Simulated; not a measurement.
Cs2InAgCl6:

```
Cs In Ag Cl
1.0
     0.00000    5.23450    5.23450
     5.23450    0.00000    5.23450
     5.23450    5.23450    0.00000
Cs In Ag Cl
2 1 1 6
Direct
  0.75000 0.75000 0.75000
  0.25000 0.25000 0.25000
  0.00000 0.00000 0.00000
  0.50000 0.50000 0.50000
  0.76021 0.76021 0.23979
  0.23979 0.23979 0.76021
  0.76021 0.23979 0.76021
  0.23979 0.76021 0.76021
  0.23979 0.76021 0.23979
  0.76021 0.23979 0.23979
```

- Program: an electronic-structure code
- Task: relaxation of cell and atoms
- Functional: PBEsol
- Potentials or basis: built-in PAW
- Cutoff: 420 eV (not typed: the program's choice for these potentials)
- k mesh: 5 × 5 × 5
- Occupations: fermi-dirac, width 0.05 eV
- Spin: no spin polarisation

At the start: volume 28.69 Å³/atom.

Task: How do energy, volume and symmetry change on relaxing?

Result: It ends after 5 steps and the volume is 27.99 Å³/atom (-2.4 %); space group Fm-3m (No. 225, to 0.05 Å).

Step by step:
```tsv
step	energy change (eV)	largest force (eV/Å)	volume (Å³)
1	0.0000	0.3224	286.85
2	-0.0463	0.0698	281.57
3	-0.0489	0.0104	280.33
4	-0.0490	0.0000	279.87
5	-0.0485	0.0001	279.87
```

Final structure:
```
Cs In Ag Cl
1.0
     0.00000    5.19167    5.19167
     5.19167    0.00000    5.19167
     5.19167    5.19167    0.00000
Cs In Ag Cl
2 1 1 6
Direct
  0.75000 0.75000 0.75000
  0.25000 0.25000 0.25000
  0.00000 0.00000 0.00000
  0.50000 0.50000 0.50000
  0.75615 0.75615 0.24385
  0.24385 0.24385 0.75615
  0.75615 0.24385 0.75615
  0.24385 0.75615 0.75615
  0.24385 0.75615 0.24385
  0.75615 0.24385 0.24385
```

Caveat: the plane-wave basis is chosen anew once the cell has moved, so the energies of steps on either side of that aren't comparable; the PAW data sets come from PBE, with cores solved anew for the run's functional, which leaves a small shift of forces and pressure.

The PBEsol cell relaxation behind this (10 atoms in its input) needed 5.5 s of wall time on 4 threads of AMD EPYC 9R45 (Zen 5), with a peak memory of 0.94 GiB. Command: `dft run input.yaml --threads 4 --pin off --max-ram 11264MiB --backend cpu --events-out ev --progress --plain --runs-dir out`. The host was shared with other jobs. The program was a development build.
